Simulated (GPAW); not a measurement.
# GaN (F-43m) in GPAW: a series of runs, part 2 of 3

GPAW 26.7.0.

## Step 4: Relaxation of cell and atoms, PBEsol, target pressure 5 GPa, at which the enthalpy is minimised

run.py

```python
from ase import Atoms
from ase.filters import FrechetCellFilter
from ase.io import write
from ase.optimize import BFGS
from ase.units import GPa
from gpaw import GPAW, PW, setup_paths

setup_paths.insert(0, '.')

atoms = Atoms(['Ga', 'N'],
              cell=[[0.0, 2.2535006075, 2.2535006075],
                    [2.2535006075, 0.0, 2.2535006075],
                    [2.2535006075, 2.2535006075, 0.0]],
              scaled_positions=[[0.0, 0.0, 0.0],
                                [0.25, 0.25, 0.25]],
              pbc=True)

calc = GPAW(mode=PW(800),
            xc='PBEsol',
            kpts={'size': (10, 10, 10), 'gamma': True},
            occupations={'name': 'fermi-dirac', 'width': 0.05},
            nbands=11,
            convergence={'density': 1e-05, 'forces': 0.0001},
            maxiter=150,
            txt='gpaw.txt')
atoms.calc = calc
opt = BFGS(FrechetCellFilter(atoms, scalar_pressure=5 * GPa), trajectory='relax.traj', logfile='-')
done = opt.run(fmax=0.02, steps=60)
calc.write('gs.gpw')
write('result.traj', atoms)
print('Converged:', done)
print('Cell:', atoms.cell.cellpar().round(4))
print('Volume:', round(atoms.get_volume(), 4))
print(atoms.get_scaled_positions().round(5))
```

Potentials or basis: PAW data sets generated in the run's folder for this functional, pw.

On the command line:

```
gpaw-setup -f PBEsol Ga N
OMP_NUM_THREADS=1 python run.py
```

gpaw.txt:

```text
__  _  _
 | _ |_)|_||  |
 |__||  | ||/\| - 26.7.0

Input parameters:
  mode=PW(ecut=800.0),
  convergence={'density': 1e-05, 'forces': 0.0001},
  kpts=MonkhorstPack(size=(10, 10, 10), gamma=True),
  maxiter=150,
  nbands=11,
  occupations=Occupations(name='fermi-dirac', width=0.05),
  xc=XC(name='PBEsol')

Diagonalizing LCAO Hamiltonian
Converting LCAO to pw mode

           N
       Ga

Atoms  # Å, Bohr magnetons
|   | symbol |        x |        y |        z |    initial magnetic moments |
|---|--------|----------|----------|----------|-----------------------------|
| 0 |     Ga | 0.000000 | 0.000000 | 0.000000 | ( 0.0000,  0.0000,  0.0000) |
| 1 |      N | 1.126750 | 1.126750 | 1.126750 | ( 0.0000,  0.0000,  0.0000) |

Unit cell  # Å
| periodic |        x |        y |        z |  lengths |    angles |
|----------|----------|----------|----------|----------|-----------|
|      yes | 0.000000 | 2.253501 | 2.253501 | 3.186931 | 60.000000 |
|      yes | 2.253501 | 0.000000 | 2.253501 | 3.186931 | 60.000000 |
|      yes | 2.253501 | 2.253501 | 0.000000 | 3.186931 | 60.000000 |

Number of symmetries: 24
Symmetry operations  # r_c * U_cc + t_c -> r_c
|    | kind |            matrix            |
|----|------|------------------------------|
|  0 |  E   |  1, 0, 0,  0, 1, 0,  0, 0, 1 |
|  1 |  σ   |  1, 0, 0,  0, 0, 1,  0, 1, 0 |
|  2 |  σ   |  1, 0,-1,  0, 1,-1,  0, 0,-1 |
|  3 |  C3  |  1, 0,-1,  0, 0,-1,  0, 1,-1 |
|  4 |  C3  |  1,-1, 0,  0,-1, 1,  0,-1, 0 |
|  5 |  σ   |  1,-1, 0,  0,-1, 0,  0,-1, 1 |
|  6 |  σ   |  0, 1, 0,  1, 0, 0,  0, 0, 1 |
|  7 |  C3  |  0, 1, 0,  0, 0, 1,  1, 0, 0 |
|  8 |  C2  |  0, 1,-1,  1, 0,-1,  0, 0,-1 |
|  9 |  S4  |  0, 1,-1,  0, 0,-1,  1, 0,-1 |
| 10 |  C3  |  0, 0, 1,  1, 0, 0,  0, 1, 0 |
| 11 |  σ   |  0, 0, 1,  0, 1, 0,  1, 0, 0 |
| 12 |  S4  |  0, 0,-1,  1, 0,-1,  0, 1,-1 |
| 13 |  C3  |  0, 0,-1,  0, 1,-1,  1, 0,-1 |
| 14 |  S4  |  0,-1, 1,  1,-1, 0,  0,-1, 0 |
| 15 |  C2  |  0,-1, 1,  0,-1, 0,  1,-1, 0 |
| 16 |  C3  |  0,-1, 0,  1,-1, 0,  0,-1, 1 |
| 17 |  S4  |  0,-1, 0,  0,-1, 1,  1,-1, 0 |
| 18 |  S4  | -1, 1, 0, -1, 0, 1, -1, 0, 0 |
| 19 |  C3  | -1, 1, 0, -1, 0, 0, -1, 0, 1 |
| 20 |  C3  | -1, 0, 1, -1, 1, 0, -1, 0, 0 |
| 21 |  S4  | -1, 0, 1, -1, 0, 0, -1, 1, 0 |
[... 182 lines left out ...]
Gap: 1.793 eV
Transition (v -> c):
  (s=0, k=0, n=3, [0.00, 0.00, 0.00]) -> (s=0, k=0, n=4, [0.00, 0.00, 0.00])
No difference between direct/indirect transitions

Stress tensor  # eV/Ang^3
|         x |         y |         z |
|-----------|-----------|-----------|
| -0.041809 | -0.000000 | -0.000000 |
| -0.000000 | -0.041809 | -0.000000 |
| -0.000000 | -0.000000 | -0.041809 |

Forces  # eV/Ang
|       x |       y |       z |
|---------|---------|---------|
| 0.00000 | 0.00000 | 0.00000 |  # Ga   0
| 0.00000 | 0.00000 | 0.00000 |  # N    1

Interpolating wave functions to new cell

           N
       Ga

Atoms  # Å, Bohr magnetons
|   | symbol |        x |        y |        z |    initial magnetic moments |
|---|--------|----------|----------|----------|-----------------------------|
| 0 |     Ga | 0.000000 | 0.000000 | 0.000000 | ( 0.0000,  0.0000,  0.0000) |
| 1 |      N | 1.127727 | 1.127727 | 1.127727 | ( 0.0000,  0.0000,  0.0000) |

Unit cell  # Å
| periodic |        x |        y |        z |  lengths |    angles |
|----------|----------|----------|----------|----------|-----------|
|      yes | 0.000000 | 2.255454 | 2.255454 | 3.189694 | 60.000000 |
|      yes | 2.255454 | 0.000000 | 2.255454 | 3.189694 | 60.000000 |
|      yes | 2.255454 | 2.255454 | 0.000000 | 3.189694 | 60.000000 |

Number of symmetries: 24
Symmetry operations  # r_c * U_cc + t_c -> r_c
|    | kind |            matrix            |
|----|------|------------------------------|
|  0 |  E   |  1, 0, 0,  0, 1, 0,  0, 0, 1 |
|  1 |  σ   |  1, 0, 0,  0, 0, 1,  0, 1, 0 |
|  2 |  σ   |  1, 0,-1,  0, 1,-1,  0, 0,-1 |
|  3 |  C3  |  1, 0,-1,  0, 0,-1,  0, 1,-1 |
|  4 |  C3  |  1,-1, 0,  0,-1, 1,  0,-1, 0 |
|  5 |  σ   |  1,-1, 0,  0,-1, 0,  0,-1, 1 |
|  6 |  σ   |  0, 1, 0,  1, 0, 0,  0, 0, 1 |
|  7 |  C3  |  0, 1, 0,  0, 0, 1,  1, 0, 0 |
|  8 |  C2  |  0, 1,-1,  1, 0,-1,  0, 0,-1 |
|  9 |  S4  |  0, 1,-1,  0, 0,-1,  1, 0,-1 |
| 10 |  C3  |  0, 0, 1,  1, 0, 0,  0, 1, 0 |
| 11 |  σ   |  0, 0, 1,  0, 1, 0,  1, 0, 0 |
| 12 |  S4  |  0, 0,-1,  1, 0,-1,  0, 1,-1 |
| 13 |  C3  |  0, 0,-1,  0, 1,-1,  1, 0,-1 |
| 14 |  S4  |  0,-1, 1,  1,-1, 0,  0,-1, 0 |
| 15 |  C2  |  0,-1, 1,  0,-1, 0,  1,-1, 0 |
| 16 |  C3  |  0,-1, 0,  1,-1, 0,  0,-1, 1 |
| 17 |  S4  |  0,-1, 0,  0,-1, 1,  1,-1, 0 |
| 18 |  S4  | -1, 1, 0, -1, 0, 1, -1, 0, 0 |
| 19 |  C3  | -1, 1, 0, -1, 0, 0, -1, 0, 1 |
| 20 |  C3  | -1, 0, 1, -1, 1, 0, -1, 0, 0 |
| 21 |  S4  | -1, 0, 1, -1, 0, 0, -1, 1, 0 |
[... 180 lines left out ...]
Gap: 1.776 eV
Transition (v -> c):
  (s=0, k=0, n=3, [0.00, 0.00, 0.00]) -> (s=0, k=0, n=4, [0.00, 0.00, 0.00])
No difference between direct/indirect transitions

Stress tensor  # eV/Ang^3
|         x |         y |         z |
|-----------|-----------|-----------|
| -0.038090 |  0.000000 |  0.000000 |
|  0.000000 | -0.038090 | -0.000000 |
|  0.000000 | -0.000000 | -0.038090 |

Forces  # eV/Ang
|        x |        y |        z |
|----------|----------|----------|
|  0.00000 |  0.00000 |  0.00000 |  # Ga   0
| -0.00000 | -0.00000 | -0.00000 |  # N    1

Interpolating wave functions to new cell

           N
       Ga

Atoms  # Å, Bohr magnetons
|   | symbol |        x |         y |        z |    initial magnetic moments |
|---|--------|----------|-----------|----------|-----------------------------|
| 0 |     Ga | 0.000000 | -0.000000 | 0.000000 | ( 0.0000,  0.0000,  0.0000) |
| 1 |      N | 1.129551 |  1.129551 | 1.129551 | ( 0.0000,  0.0000,  0.0000) |

Unit cell  # Å
| periodic |        x |         y |         z |  lengths |    angles |
|----------|----------|-----------|-----------|----------|-----------|
|      yes | 0.000000 |  2.259101 |  2.259101 | 3.194852 | 60.000000 |
|      yes | 2.259101 | -0.000000 |  2.259101 | 3.194852 | 60.000000 |
|      yes | 2.259101 |  2.259101 | -0.000000 | 3.194852 | 60.000000 |

Number of symmetries: 24
Symmetry operations  # r_c * U_cc + t_c -> r_c
|    | kind |            matrix            |
|----|------|------------------------------|
|  0 |  E   |  1, 0, 0,  0, 1, 0,  0, 0, 1 |
|  1 |  σ   |  1, 0, 0,  0, 0, 1,  0, 1, 0 |
|  2 |  σ   |  1, 0,-1,  0, 1,-1,  0, 0,-1 |
|  3 |  C3  |  1, 0,-1,  0, 0,-1,  0, 1,-1 |
|  4 |  C3  |  1,-1, 0,  0,-1, 1,  0,-1, 0 |
|  5 |  σ   |  1,-1, 0,  0,-1, 0,  0,-1, 1 |
|  6 |  σ   |  0, 1, 0,  1, 0, 0,  0, 0, 1 |
|  7 |  C3  |  0, 1, 0,  0, 0, 1,  1, 0, 0 |
|  8 |  C2  |  0, 1,-1,  1, 0,-1,  0, 0,-1 |
|  9 |  S4  |  0, 1,-1,  0, 0,-1,  1, 0,-1 |
| 10 |  C3  |  0, 0, 1,  1, 0, 0,  0, 1, 0 |
| 11 |  σ   |  0, 0, 1,  0, 1, 0,  1, 0, 0 |
| 12 |  S4  |  0, 0,-1,  1, 0,-1,  0, 1,-1 |
| 13 |  C3  |  0, 0,-1,  0, 1,-1,  1, 0,-1 |
| 14 |  S4  |  0,-1, 1,  1,-1, 0,  0,-1, 0 |
| 15 |  C2  |  0,-1, 1,  0,-1, 0,  1,-1, 0 |
| 16 |  C3  |  0,-1, 0,  1,-1, 0,  0,-1, 1 |
| 17 |  S4  |  0,-1, 0,  0,-1, 1,  1,-1, 0 |
| 18 |  S4  | -1, 1, 0, -1, 0, 1, -1, 0, 0 |
| 19 |  C3  | -1, 1, 0, -1, 0, 0, -1, 0, 1 |
| 20 |  C3  | -1, 0, 1, -1, 1, 0, -1, 0, 0 |
| 21 |  S4  | -1, 0, 1, -1, 0, 0, -1, 1, 0 |
[... 181 lines left out ...]
Gap: 1.743 eV
Transition (v -> c):
  (s=0, k=0, n=3, [0.00, 0.00, 0.00]) -> (s=0, k=0, n=4, [0.00, 0.00, 0.00])
No difference between direct/indirect transitions

Stress tensor  # eV/Ang^3
|         x |         y |         z |
|-----------|-----------|-----------|
| -0.031233 | -0.000000 |  0.000000 |
| -0.000000 | -0.031233 |  0.000000 |
|  0.000000 |  0.000000 | -0.031233 |

Forces  # eV/Ang
|        x |        y |        z |
|----------|----------|----------|
|  0.00000 |  0.00000 |  0.00000 |  # Ga   0
| -0.00000 | -0.00000 | -0.00000 |  # N    1

# Writing to gs.gpw (mode='')
```

It took 88 s on 1 thread of Intel Xeon at 2.50GHz (Skylake/Cascade Lake), shared host; peak memory 0.19 GiB.

Results:

| Property | Result |
| --- | --- |
| Free energy | -13.0246 eV |
| Relaxed volume | 11.53 Å³/atom |
| Relaxed cell | a = 3.195 Å, b = 3.195 Å, c = 3.195 Å, α = 60.00°, β = 60.00°, γ = 60.00° |
| Space group after relaxing (to 0.05 Å) | F-43m (No. 216) |
| Energy change on relaxing (the enthalpy is what falls) | -3.5 meV/atom |
| Ionic steps | 3 |
| Pressure after relaxing | 5.0 GPa |
| Band gap on the k mesh | 1.74 eV, direct |

Step by step:
| step | energy change (eV) | largest force (eV/Å) | pressure (GPa) | volume (Å³) |
| --- | --- | --- | --- | --- |
| 1 | 0.0000 | 0.0000 | 6.70 | 22.89 |
| 2 | -0.0027 | 0.0000 | 6.10 | 22.95 |
| 3 | -0.0069 | 0.0000 | 5.00 | 23.06 |

Final structure:
```yaml
crystal:
  lattice:
    - [0.00000, 2.25910, 2.25910]
    - [2.25910, 0.00000, 2.25910]
    - [2.25910, 2.25910, 0.00000]
  atoms:
    - { symbol: Ga, position: [0.00000, 0.00000, 0.00000] }
    - { symbol: N, position: [0.25000, 0.25000, 0.25000] }
```

Caveat: the data sets keep Ga 3d, Li 1s and Be 1s frozen, and some such compounds lay over 1.5 % in volume off other programs; the real-space grid changes only in steps as the cell moves. Expect the measured gap to be larger: semilocal functionals such as PBEsol lack the derivative discontinuity.

## Step 5: Relaxation of cell and atoms, PBEsol, target pressure 10 GPa, at which the enthalpy is minimised

run.py, as its differences from that of step 4:

```diff
@@ -26,3 +26,3 @@
 atoms.calc = calc
-opt = BFGS(FrechetCellFilter(atoms, scalar_pressure=5 * GPa), trajectory='relax.traj', logfile='-')
+opt = BFGS(FrechetCellFilter(atoms, scalar_pressure=10 * GPa), trajectory='relax.traj', logfile='-')
 done = opt.run(fmax=0.02, steps=60)
```

On the command line:

```
gpaw-setup -f PBEsol Ga N
OMP_NUM_THREADS=1 python run.py
```

Run time: 84 s. Hardware: 1 thread of Intel Xeon at 2.50GHz (Skylake/Cascade Lake), shared host; peak memory 0.19 GiB.

Results (log left out):

| Property | Result |
| --- | --- |
| Free energy | -13.0000 eV |
| Relaxed volume | 11.29 Å³/atom |
| Relaxed cell | a = 3.172 Å, b = 3.172 Å, c = 3.172 Å, α = 60.00°, β = 60.00°, γ = 60.00° |
| Space group after relaxing (to 0.05 Å) | F-43m (No. 216) |
| Energy change on relaxing (the enthalpy is what falls) | +8.8 meV/atom |
| Ionic steps | 3 |
| Pressure after relaxing | 10.0 GPa |
| Band gap on the k mesh | 1.89 eV, direct |

Step by step:
| step | energy change (eV) | largest force (eV/Å) | pressure (GPa) | volume (Å³) |
| --- | --- | --- | --- | --- |
| 1 | 0.0000 | 0.0000 | 6.70 | 22.89 |
| 2 | 0.0056 | 0.0000 | 7.88 | 22.77 |
| 3 | 0.0176 | 0.0000 | 10.03 | 22.57 |

Final structure:
```xyz
2
Lattice="0.0000 2.2431 2.2431 2.2431 0.0000 2.2431 2.2431 2.2431 0.0000" Properties=species:S:1:pos:R:3 pbc="T T T"
Ga    0.0000    0.0000    0.0000
N     1.1215    1.1215    1.1215
```

Levels at points of the mesh, in eV from the valence-band top:
```
           k point  band 1  band 2  band 3  band 4  band 5  band 6  band 7
(0.00, 0.00, 0.00)  -15.97    0.00    0.00    0.00    1.89   10.40   10.40
(0.50, 0.50, 0.00)  -12.83   -6.29   -2.73   -2.73    3.27    6.75   11.76
(0.50, 0.50, 0.50)  -13.60   -7.14   -0.98   -0.98    4.77    8.80   10.40
```

Caveat: the data sets keep Ga 3d, Li 1s and Be 1s frozen, and some such compounds lay over 1.5 % in volume off other programs; the real-space grid changes only in steps as the cell moves.

## Step 6: Relaxation of cell and atoms, PBEsol, target pressure 20 GPa, at which the enthalpy is minimised

run.py, as its differences from that of step 5:

```diff
@@ -26,3 +26,3 @@
 atoms.calc = calc
-opt = BFGS(FrechetCellFilter(atoms, scalar_pressure=10 * GPa), trajectory='relax.traj', logfile='-')
+opt = BFGS(FrechetCellFilter(atoms, scalar_pressure=20 * GPa), trajectory='relax.traj', logfile='-')
 done = opt.run(fmax=0.02, steps=60)
```

Potentials or basis: PAW data sets generated in the run's folder for this functional, pw.

On the command line:

```
gpaw-setup -f PBEsol Ga N
OMP_NUM_THREADS=1 python run.py
```

It took 2.1 min on 1 thread of Intel Xeon at 2.50GHz (Skylake/Cascade Lake), shared host; peak memory 0.19 GiB.

The run converged. Its results:

| Quantity | Value |
| --- | --- |
| Free energy | -12.9203 eV |
| Relaxed volume | 10.87 Å³/atom |
| Relaxed cell | a = 3.133 Å, b = 3.133 Å, c = 3.133 Å, α = 60.00°, β = 60.00°, γ = 60.00° |
| Space group after relaxing (to 0.05 Å) | F-43m (No. 216) |
| Energy change on relaxing (the enthalpy is what falls) | +48.7 meV/atom |
| Ionic steps | 4 |
| Pressure after relaxing | 20.0 GPa |
| Band gap on the k mesh | 2.13 eV, direct |

Step by step:
```
step  energy change (eV)  largest force (eV/Å)  pressure (GPa)  volume (Å³)
   1              0.0000                0.0000            6.70        22.89
   2              0.0281                0.0000           11.63        22.43
   3              0.1029                0.0000           20.55        21.70
   4              0.0973                0.0000           19.98        21.75
```

Final structure:
```
Ga N
1.0
     0.00000    2.21542    2.21542
     2.21542    0.00000    2.21542
     2.21542    2.21542    0.00000
Ga N
1 1
Direct
  0.00000 0.00000 0.00000
  0.25000 0.25000 0.25000
```

Levels at points of the mesh, in eV from the valence-band top:
```
           k point  band 1  band 2  band 3  band 4  band 5  band 6  band 7
(0.00, 0.00, 0.00)  -16.30    0.00    0.00    0.00    2.13   10.64   10.64
(0.50, 0.50, 0.00)  -12.97   -6.47   -2.86   -2.86    3.28    6.97   12.05
(0.50, 0.50, 0.50)  -13.78   -7.40   -1.03   -1.03    5.04    8.99   10.60
```

Caveat: the data sets keep Ga 3d, Li 1s and Be 1s frozen, and some such compounds lay over 1.5 % in volume off other programs; the real-space grid changes only in steps as the cell moves. A hybrid or GW would open this gap; PBEsol tends to underestimate it.

(Part 2 of 3 ends here.)
